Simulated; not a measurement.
# BaNi2As2O8 (R-3): energies of magnetic orders

One table from this session's results is given with a row withheld; the runs are named, their logs left out.

Method: DFT PBE, scalar-relativistic, plane waves, PAW.

## Starting point

The structure is trigonal, space group R-3 (No. 148). Conventional cell: a = 4.994 Å, b = 4.994 Å, c = 24.311 Å, α = 90.00°, β = 90.00°, γ = 120.00°. Around Ba (site symmetry -3) lie 12 O at 2.95 to 3.27 Å. Ni (site symmetry 3) is surrounded by 6 O at 2.07 Å. Around As (site symmetry 3) lie 4 O at 1.69 to 1.74 Å. O (site symmetry 3) is surrounded by 1 As at 1.69 Å. Around O (site symmetry 1) lie 1 As at 1.74 Å and 2 Ni at 2.07 Å.

Structure file:

```xyz
13
Lattice="2.4970 1.4417 8.1036 -2.4970 1.4417 8.1036 0.0000 -2.8833 8.1036" Properties=species:S:1:pos:R:3 pbc="T T T"
Ba    0.0000    0.0000    0.0000
Ni    0.0000    0.0000    4.0963
Ni    0.0000    0.0000   20.2144
As    0.0000    0.0000   10.4141
As    0.0000    0.0000   13.8966
O     0.0000    0.0000    8.7270
O     0.0000    0.0000   15.5837
O     0.7994   -1.4566   10.9332
O     0.8618    1.4206   10.9332
O    -1.6611    0.0360   10.9332
O    -0.7994    1.4566   13.3774
O    -0.8618   -1.4206   13.3774
O     1.6611   -0.0360   13.3774
```

An earlier run at PBE left this cell at 13.464 Å³/atom and -0.01 GPa (6×6×6 mesh).

Set-up of the first run:

input.yaml

```yaml
crystal:
  lattice:
    - [-2.4970420028, 1.4416678725, 8.1035540742]
    - [0.0, -2.8833357449, 8.1035540742]
    - [7.4911260083, 4.3250036174, 0.0]
  atoms:
    - { symbol: Ba, position: [0.0, 0.0, 0.0] }
    - { symbol: Ni, position: [0.2527468895, 0.2527468895, 0.0842489632], spin: 2.0 }
    - { symbol: Ni, position: [1.2472531105, 1.2472531105, 0.4157510368], spin: -2.0 }
    - { symbol: As, position: [0.6425615619, 0.6425615619, 0.2141871873] }
    - { symbol: As, position: [0.8574384381, 0.8574384381, 0.2858128127] }
    - { symbol: O, position: [0.5384668421, 0.5384668421, 0.1794889474] }
    - { symbol: O, position: [0.9615331579, 0.9615331579, 0.3205110526] }
    - { symbol: O, position: [0.3419735229, 1.0072168425, 0.2206989754] }
    - { symbol: O, position: [0.8346568843, 0.5145334811, 0.3932589336] }
    - { symbol: O, position: [0.8471551409, 0.5020352245, 0.0606372738] }
    - { symbol: O, position: [1.1580264771, 0.4927831575, 0.2793010246] }
    - { symbol: O, position: [0.6653431157, 0.9854665189, 0.1067410664] }
    - { symbol: O, position: [0.6528448591, 0.9979647755, 0.4393627262] }
    - { symbol: Ba, position: [0.5, 0.5, 0.5] }
    - { symbol: Ni, position: [0.7527468895, 0.7527468895, 0.5842489632], spin: -2.0 }
    - { symbol: Ni, position: [1.7472531105, 1.7472531105, 0.9157510368], spin: 2.0 }
    - { symbol: As, position: [1.1425615619, 1.1425615619, 0.7141871873] }
    - { symbol: As, position: [1.3574384381, 1.3574384381, 0.7858128127] }
    - { symbol: O, position: [1.0384668421, 1.0384668421, 0.6794889474] }
    - { symbol: O, position: [1.4615331579, 1.4615331579, 0.8205110526] }
    - { symbol: O, position: [0.8419735229, 1.5072168425, 0.7206989754] }
    - { symbol: O, position: [1.3346568843, 1.0145334811, 0.8932589336] }
    - { symbol: O, position: [1.3471551409, 1.0020352245, 0.5606372738] }
    - { symbol: O, position: [1.6580264771, 0.9927831575, 0.7793010246] }
    - { symbol: O, position: [1.1653431157, 1.4854665189, 0.6067410664] }
    - { symbol: O, position: [1.1528448591, 1.4979647755, 0.9393627262] }
basis:
  ecutwfc: 420
  ecutrho_ratio: 4
kpoints:
  mp_grid: { grid: [4, 4, 4] }
hamiltonian:
  xc: pbe
scf:
  occupations: { method: gaussian, width: 0.05 }
  lower_state_search: "off"
output:
  forces: true
  stress: true
  eigenvalues: true
  populations: true
magnetization:
  spin_polarized: true
```

Run with:

```bash
$ dft run input.yaml --threads 8 --pin off --max-ram 22528MiB --backend cpu --events-out ev --progress --plain --runs-dir out
```

Among the steps run: Antiferromagnetic, propagation vector (1/2, 0, 1/2); Antiferromagnetic, in the cell as typed; No spin polarisation.

One of the session's tables, all rows but one given; the rest of the session is left out.

```
                                              order  above the lowest (meV/atom)  largest moment (μB)  pressure (GPa)  gap on the mesh (eV)
                                      ferromagnetic                          2.3                 1.56             0.0                  1.28
antiferromagnetic, propagation vector (1/2, 0, 1/2)                            ?                    ?               ?                     ?
            antiferromagnetic, in the cell as typed                          0.7                 1.55            -0.1                  1.71
                               no spin polarisation                        134.2                 0.00            -0.2                  0.00
```

Q: Estimate the row for antiferromagnetic, propagation vector (1/2, 0, 1/2) from the others.

The run gave: above the lowest (meV/atom): 0.0; largest moment (μB): 1.55; pressure (GPa): -0.1; gap on the mesh (eV): 1.53. In the column «above the lowest (meV/atom)» it is the lowest.

The first row is the run of the earlier session that started with parallel moments (-2452.2741 eV/atom).

Caveats from the session: Only these orders were tried, at zero temperature; the one found in experiment may not be among them.

Wall times with 13 to 26 atoms in the input, where recorded: PBE single point (3 runs), 5.7 to 46 s each; PBE cell relaxation (2 runs), 2.8 to 4.2 min each. They ran on 8 threads of Arm Neoverse V1. The times give a sense of scale, and aren't a controlled comparison. The hosts were shared, and the program was a development build.
